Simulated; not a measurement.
# SnP: energy and pressure over a range of volumes, part 2 of 2

Aim: scale the cell of SnP up and down at fixed shape and fractional positions, and get the equilibrium volume and bulk modulus with LAPW, PAW and all-electron datasets made for the crystal.

DFT PBEsol; a Materials Project cell. «Crystal datasets» are all-electron PAW datasets made for this crystal. Earlier steps stand in the parts before.

### Step 9. Volume × 1.06, LAPW

Contents of input.yaml:

```yaml
crystal:
  lattice:
    - [0.0, 2.8338469775, 2.8338469775]
    - [2.8338469775, 0.0, 2.8338469775]
    - [2.8338469775, 2.8338469775, 0.0]
  atoms:
    - { symbol: Sn, position: [0.5, 0.5, 0.5] }
    - { symbol: P, position: [0.0, 0.0, 0.0] }
kpoints:
  mp_grid: { grid: [10, 10, 10] }
scf:
  occupations: { method: fermi_dirac, width: 0.05 }
hamiltonian:
  xc: pbesol
  pseudopotentials: { kind: all_electron, lapw: { basis_error: 0.0005 } }
output:
  forces: true
  stress: true
  eigenvalues: true
```

Launch:

```bash
$ dft run input.yaml --threads 1 --pin off --max-ram 2048MiB --backend cpu --events-out ev --progress --plain --runs-dir out
```

Standard output, cut to the lines that bear on the results:

```text
LAPW: plane waves up to 7.224 Å⁻¹, error target 5.0e-4 eV per atom; small_component_spin mean_spin; P in spheres of 1.236 Å, 13 of its electrons in bands, Dirac shells []; Sn in spheres of 1.597 Å, 22 of its electrons in bands, Dirac shells []
[...]
Pseudopotentials: kind: all_electron
Pseudopotential: Sn, LAPW, valence charge 22, Koelling and Harmon's equation, gaussian nucleus
Pseudopotential: P, LAPW, valence charge 13, Koelling and Harmon's equation, gaussian nucleus
Functional definition: PBEsol
[...]
Crystal: 2 atoms, lattice volume = 45.515 Å³
Basis set: ecut = 198.83932286840158 eV, 283 PW (Γ), exchange–correlation at level 2
Bands: 22, of which v1, the nominal top of the filled ones, is band 18 counted from 1 (17 counted from 0)
Symmetry: 48 space group operations
Space group: Fm-3m (ITA 225), of the structure as read, at distance tolerance 3.6e-5 Å
k-points: 47 of 1000
[...]
the basis was enlarged: its passes take 53.6 KiB over the memory plan, 1 of 1 planned eigensolver slots
[...]
SCF iter   6: F=-177308.437180 eV  HF=-177308.437180 eV  |F-HF|=3.55e-8  |Δ(HF+E_count)|=   6.73e-8  Δρ=1.16e-5  dr2=6.87e-8  ethr=9.12e-9  ⟨swp⟩=2.0  Hψ=3070  notcnv=0
[...]
SCF converged after 6 iterations
Free energy (F): -177308.437180 eV
[...]
E sigma→0 (E₀):  -177308.434032 eV
Entropy (-TS):   -0.006298 eV (-3.149 meV/atom)
Fermi energy:    11.582888 eV
[...]
--- Forces (eV/Å), atoms counted from 1 ---
  atom   1  Sn     0.00000000    -0.00000000    -0.00000000
  atom   2  P     -0.00000000     0.00000000     0.00000000
[...]
--- Stress (GPa, compression-positive) ---
       -5.640037       0.000000      -0.000000
        0.000000      -5.640037       0.000000
       -0.000000       0.000000      -5.640037
  P = ⅓ Tr σ = -5.6400 GPa (-56.400 kbar)
--- Band table (eV; the first three rows and the last of 47) ---
[... band rows left out ...]
[...]
```

Wall time 7.8 s (1 thread of AMD EPYC 7R43 (Zen 3), shared host); peak memory 0.35 GiB.

In short: pressure -5.64 GPa; no gap.

### Step 10. Volume × 1.06, PAW

Edit input.yaml of step 9 so:

```diff
@@ -14,3 +14,3 @@
   xc: pbesol
-  pseudopotentials: { kind: all_electron, lapw: { basis_error: 0.0005 } }
+  pseudopotentials: { kind: paw }
 output:
@@ -19 +19,6 @@
   eigenvalues: true
+  efg: { contact_densities: true }
+  write_density: true
+  write_potential: true
+  elf: true
+  volumetric_format: npy
```

Launch:

```bash
$ dft run input.yaml --threads 1 --pin off --max-ram 2048MiB --backend cpu --events-out ev --progress --plain --runs-dir out
```

Standard output, cut to the lines that bear on the results:

```text
Sn: output.efg is read without spin–orbit coupling, which moves field gradients at and beside such atoms by some per cent and up to a factor of two; PAW files take it under magnetization.noncollinear and magnetization.spin_orbit
[...]
Pseudopotentials: kind: paw
Pseudopotential: Sn, paw, valence charge 14, recommended cutoff 420 eV (normal)
Pseudopotential: P, paw, valence charge 5, recommended cutoff 420 eV (normal)
Functional definition: PBEsol
[...]
Crystal: 2 atoms, lattice volume = 45.515 Å³
Basis set: ecut = 420 eV, 893 PW (Γ), exchange–correlation on 54×54×54 points (8 copies of the dense FFT grid, shifted against one another)
Bands: 14, of which v1, the nominal top of the filled ones, is band 10 counted from 1 (9 counted from 0)
Symmetry: 48 space group operations
Space group: Fm-3m (ITA 225), of the structure as read, at distance tolerance 3.6e-5 Å
k-points: 47 of 1000
[...]
--- Forces (eV/Å), atoms counted from 1 ---
  atom   1  Sn     0.00000000    -0.00000000    -0.00000000
  atom   2  P     -0.00000000     0.00000000     0.00000000
[...]
--- Stress (GPa, compression-positive) ---
       -5.645368      -0.000000       0.000000
        0.000000      -5.645368      -0.000000
       -0.000000       0.000000      -5.645368
  P = ⅓ Tr σ = -5.6454 GPa (-56.454 kbar)
--- PAW observables at the nuclei: V_zz in 10²¹ V/m², potentials from the cell's mean, atoms counted from 1 ---
  atom   1  Sn V_zz =    -0.000000   η = 0.0000   by run symmetry: forbidden
            electrostatic potential = -8172.138653 V   contact ρ = 1234620.238231 e/Å³
  atom   2  P  V_zz =    -0.000000   η = 0.0000   by run symmetry: forbidden
            electrostatic potential = -1496.636779 V   contact ρ = 15968.828936 e/Å³
--- Band table (eV; the first three rows and the last of 47) ---
  k-point 0: bands = ["-12.1468", "-12.1468", "-12.1413", "-12.1413", "-12.1413", "-3.3940", "7.0742", "8.1243", "8.1243", "8.1243", "14.9696", "14.9696", "14.9696", "15.0638"]
[...]
```

It took 3.9 s on 1 thread of AMD EPYC 7R43 (Zen 3), shared host; peak memory 0.44 GiB.

Read from it: pressure -5.65 GPa; no gap.

### Step 11. Volume × 1.06, crystal datasets

Edit input.yaml of step 10 so:

```diff
@@ -14,3 +14,3 @@
   xc: pbesol
-  pseudopotentials: { kind: paw }
+  pseudopotentials: { kind: all_electron, datasets: crystal }
 output:
@@ -20,5 +20 @@
   efg: { contact_densities: true }
-  write_density: true
-  write_potential: true
-  elf: true
-  volumetric_format: npy
```

Launch:

```bash
$ dft run input.yaml --threads 1 --pin off --max-ram 2048MiB --backend cpu --events-out ev --progress --plain --runs-dir out
```

Standard output, cut to the lines that bear on the results:

```text
[...]
Sn: output.efg is read without spin–orbit coupling, which moves field gradients at and beside such atoms by some per cent and up to a factor of two; PAW files take it under magnetization.noncollinear and magnetization.spin_orbit
[...]
Pseudopotentials: kind: all_electron
Pseudopotential: Sn, paw, valence charge 14, recommended cutoff 260 eV (normal), Koelling and Harmon's equation, gaussian nucleus
Pseudopotential: P, paw, valence charge 5, recommended cutoff 260 eV (normal), Koelling and Harmon's equation, gaussian nucleus
Functional definition: PBEsol
[...]
Crystal: 2 atoms, lattice volume = 45.515 Å³
Basis set: ecut = 260 eV, 411 PW (Γ), exchange–correlation on 48×48×48 points (8 copies of the dense FFT grid, shifted against one another)
Bands: 14, of which v1, the nominal top of the filled ones, is band 10 counted from 1 (9 counted from 0)
Symmetry: 48 space group operations
[...]
--- Forces (eV/Å), atoms counted from 1 ---
  atom   1  Sn     0.00000000     0.00000000     0.00000000
  atom   2  P     -0.00000000     0.00000000     0.00000000
[...]
--- Stress (GPa, compression-positive) ---
       -5.639567      -0.000000      -0.000000
        0.000000      -5.639567      -0.000000
       -0.000000      -0.000000      -5.639567
  P = ⅓ Tr σ = -5.6396 GPa (-56.396 kbar)
--- PAW observables at the nuclei: V_zz in 10²¹ V/m², potentials from the cell's mean, atoms counted from 1 ---
  atom   1  Sn V_zz =    +0.000000   η = 0.0000   by run symmetry: forbidden
            electrostatic potential = -8170.183012 V   contact ρ = 1234520.014789 e/Å³
  atom   2  P  V_zz =    -0.000000   η = 0.0000   by run symmetry: forbidden
            electrostatic potential = -1495.250827 V   contact ρ = 15981.667726 e/Å³
--- Band table (eV; the first three rows and the last of 47) ---
  k-point 0: bands = ["-9.9560", "-9.9560", "-9.9501", "-9.9501", "-9.9501", "-1.2036", "9.2646", "10.3148", "10.3148", "10.3148", "17.1613", "17.1613"]
[...]
```

Wall time 4 s (1 thread of AMD EPYC 7R43 (Zen 3), shared host); peak memory 0.43 GiB.

Result: pressure -5.64 GPa; no gap.

### Step 12. Fits

The rows at scale 1 come from earlier runs of the unscaled cell with the same settings.

| method | volume (Å³/atom) | F above the lowest (meV/atom) | pressure (GPa) |
| --- | --- | --- | --- |
| LAPW | 20.192 | 8.3 | 3.57 |
| LAPW | 20.825 | 0.0 | 0.69 |
| LAPW | 21.470 | 2.4 | -1.80 |
| LAPW | 22.114 | 13.9 | -3.89 |
| LAPW | 22.758 | 33.2 | -5.64 |
| PAW | 20.192 | 8.3 | 3.57 |
| PAW | 20.825 | 0.0 | 0.69 |
| PAW | 21.470 | 2.4 | -1.80 |
| PAW | 22.114 | 13.9 | -3.89 |
| PAW | 22.758 | 33.2 | -5.65 |
| crystal datasets | 20.192 | – | 3.57 |
| crystal datasets | 21.470 | – | -1.80 |
| crystal datasets | 22.758 | – | -5.64 |

### Step 13. Results

This closing draws on all 2 parts.

| quantity | value |
| --- | --- |
| equilibrium volume (LAPW) | 20.992 Å³/atom |
| bulk modulus (LAPW) | 84 GPa |
| its pressure derivative (LAPW) | 4.6 |
| equilibrium volume (PAW) | 20.992 Å³/atom |
| bulk modulus (PAW) | 84 GPa |
| its pressure derivative (PAW) | 4.6 |

By LAPW, the pressure vanishes at 20.99 Å³/atom (-2.2 % from the starting cell) and the bulk modulus there is 84 GPa (Birch-Murnaghan, third order). PAW's volume lies less than 0.01 % and its modulus less than 0.1 % from LAPW's. No thermal or zero-point expansion is included.
